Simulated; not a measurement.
Space group R-3m:H (No. 166). a = 3.926 Å, b = 3.926 Å, c = 20.646 Å, α = 90.00°, β = 90.00°, γ = 120.00°
```csv
atom,site,symmetry,x,y,z
Na,3a,-3m,0.0000,0.0000,0.0000
Sc,3b,-3m,0.6667,0.3333,0.8333
Se,6c,3m,0.3333,0.6667,0.9065
```

Equation of state of this NaScSe2 structure (not necessarily the ground state), with shape and atoms relaxed at each volume where symmetry leaves them free. The calculation used DFT r2SCAN, scalar-relativistic, plane waves, PAW.

Plane waves to 500 eV, a k mesh through Γ of 9×9×9 on the computed 4-atom cell and Gaussian smearing (0.02 eV); no spin polarisation.

```
V (Å³/atom) E − E(largest V) (meV/atom) P (GPa) gap on mesh (eV)
     21.588                         2.60     3.31              1.56
     22.277                        -7.69     1.51              1.62
     22.966                       -10.84     0.00              1.67
     23.655                        -7.97    -1.30              1.72
     24.344                         0.00    -2.38              1.76
```

Task: Fit a third-order Birch–Murnaghan equation to E(V).

Result: V0 = 22.96 Å³/atom, B0 = 47 GPa, B0' = 4.6.

Wall-clock times with 4 atoms in the input, where recorded: r2SCAN fixed-volume relaxation (4 runs), 2 to 2.7 min each; r2SCAN cell relaxation, 2.5 min. They ran on one thread (processor not recorded). The times give a sense of scale, and aren't a controlled comparison. The program was a development build.
